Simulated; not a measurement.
**RbH₄SNO₄: field gradients at two levels of theory**

Cell: a computed structure from the Materials Project (it need not be an observed phase), atoms as given.

```cif
data_RbH4SNO4
_symmetry_space_group_name_H-M 'Pnma'
_symmetry_Int_Tables_number 62
_cell_length_a 7.6078
_cell_length_b 6.0910
_cell_length_c 10.5879
_cell_angle_alpha 90.000
_cell_angle_beta 90.000
_cell_angle_gamma 90.000
loop_
_atom_site_label
_atom_site_type_symbol
_atom_site_symmetry_multiplicity
_atom_site_Wyckoff_symbol
_atom_site_fract_x
_atom_site_fract_y
_atom_site_fract_z
Rb Rb 4 c 0.8212 0.7500 0.6064
H5 H 4 c 0.0338 0.7500 0.2948
H6 H 8 d 0.8797 0.3851 0.8278
H8 H 4 c 0.0740 0.2500 0.8461
S S 4 c 0.2336 0.2500 0.0685
N N 4 c 0.9530 0.2500 0.8011
O29 O 4 c 0.2268 0.7500 0.4308
O30 O 8 d 0.6871 0.9486 0.8737
O31 O 4 c 0.5432 0.2500 0.4103
```

One atom of each set is listed.

First run. Method: Kohn–Sham DFT, PBE, plane waves and PAW, scalar-relativistic, 420 eV cutoff, Γ-centred 3×4×2 k-points, Fermi–Dirac smearing 0.02 eV.

```
site  V_zz (10²¹ V/m²)     η
  Rb             -2.96  0.67
  H5              3.29  0.02
  H6              2.81  0.04
  H8              2.62  0.02
   S             -0.70  0.76
   N              0.73  0.46
 O29             12.59  0.11
 O30             12.40  0.08
 O31             12.35  0.04
```

Second run. The same atoms and settings, except that the functional is r2SCAN and the cutoff is 500 eV.

(1) What does the second run give?

## Answers

(1) 

```csv
site,V_zz,η,change of V_zz
Rb,-3.16,0.68,-0.20
H5,3.22,0.02,-0.07
H6,2.74,0.04,-0.07
H8,2.54,0.02,-0.08
S,-0.76,0.67,-0.06
N,0.72,0.53,-0.01
O29,13.03,0.11,+0.44
O30,12.90,0.07,+0.50
O31,12.70,0.04,+0.35
```

The largest change of V_zz is on O30, from 12.40 to 12.90. In per cent, |V_zz| changes by +7 on Rb, -3 to -2 on H, +9 on S, -2 on N, +3 to +4 on O (all sites that start above 0.5).

Without spin–orbit coupling (the program notes it for Rb) the gradients can shift by some per cent, and by up to a factor of two, as the program warns. The lattice is static: at room temperature ammonium may turn and average the couplings of its hydrogen.
For the first run: At this cell the principal stresses reach 5 GPa in size with PBE, which can matter for small gradients. The largest force is 1.0 eV/Å, so the atoms aren't at the calculated equilibrium and relaxing them would move these values.
For the second run: The largest force is 0.3 eV/Å, so the atoms aren't at the calculated equilibrium and relaxing them would move these values.

Of two timed runs behind this (inputs of 44 atoms), the shorter took 90 s of wall time and the longer 2.6 min, on one thread of Arm Neoverse V2. Launch command: `dft run input.yaml --threads 1 --pin off --max-ram 2560MiB --backend cpu --events-out ev --progress --plain --runs-dir out`. The hosts were shared, so the times are rough. The program was a development build.
